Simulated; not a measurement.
# I on a F site in SiF4

Level of theory: DFT PBE, scalar-relativistic, plane waves, PAW. Settings: 420 eV cutoff, 2×2×2 k-mesh, shifted by half a step, Gaussian smearing of 0.01 eV, collinear spin in charge +1, -1 alone.

Host crystal, relaxed:

```cif
data_structure
_symmetry_space_group_name_H-M 'P 1'
_symmetry_Int_Tables_number 1
_cell_length_a 5.0129
_cell_length_b 5.0129
_cell_length_c 5.0129
_cell_angle_alpha 109.471
_cell_angle_beta 109.471
_cell_angle_gamma 109.471
_cell_volume 96.97
loop_
_atom_site_label
_atom_site_type_symbol
_atom_site_fract_x
_atom_site_fract_y
_atom_site_fract_z
_atom_site_occupancy
Si1 Si 0.00000 0.00000 0.00000 1
F1 F 0.00000 0.68540 0.00000 1
F2 F 0.31460 0.31460 0.31460 1
F3 F 0.00000 0.00000 0.68540 1
F4 F 0.68540 0.00000 0.00000 1
```

Supercell of 40 atoms, rows in host cell vectors: 0 0 -2; 2 2 2; 0 -2 0. Atoms relax at the host's cell, keeping the symmetry that the supercell leaves at the site. The cell is small, so energies carry finite-size errors of tenths of an eV. The host's Kohn–Sham gap is 7.82 eV. Atoms are taken from and returned to the elements' standard states. Charged cells are corrected for image charges with the computed static dielectric tensor (mean 2.0) and aligned with the host's potential at far atoms (alignment terms reach 0.69 eV; the program doubts the alignment in some charges, where it is up to 0.69 eV). No band-filling term is added, and the Fermi level counts from the host's valence band top.

Spin-orbit coupling is left out, which matters for the bands and energies of heavy elements. Starting moments were lost in some runs.

Defect: I on a F site set at (0.000, 0.685, 0.000) of the host cell. In charges +1, 0, -1 some atom moved by up to 0.9 Å, so the relaxed defect can differ in kind from the start. Before relaxation its nearest neighbours are 1 Si at 1.58 Å.

| charge | E_f at the valence band top (eV) | over the neutral state (eV) | moment (μB) | largest move (Å) | atoms near the site |
| --- | --- | --- | --- | --- | --- |
| +1 | 2.66 | -1.38 | 1.00 | 0.57 | 1 Si at 2.52 Å |
| 0 | 4.04 | 0.00 | 0.00 | 0.68 | 1 Si at 2.37 Å |
| -1 | 12.65 | 8.61 | 1.00 | 0.85 | 1 Si at 2.69 Å, 1 Si at 2.88 Å |

Among the charges computed the stable one is +1 at the valence band top, changing to 0 at 1.38 eV. In charge +1 the cell has partly filled bands: a level of the defect may be part filled, the carrier may sit in the host's bands, or levels may cross between the k points, so transitions that involve it are doubtful.

Time and hardware: 7 of the runs behind this (inputs of 2 to 40 atoms) took 1.4 s to 3.6 min of wall time each (median 13 s), on 1 to 4 threads of Intel Xeon Platinum 8488C (Sapphire Rapids), where recorded. For example: PBE single point, 7.3 s on 4 threads; PBE relaxation (3 runs), 2.1 to 3.6 min each on 4 threads. Launch command of the longest: `dft run input.yaml --threads 4 --pin off --max-ram 6144MiB --backend cpu --events-out ev --progress --plain --runs-dir out`. The times give a sense of scale, and aren't a controlled comparison. Some machines were shared with other jobs. The program was a development build.
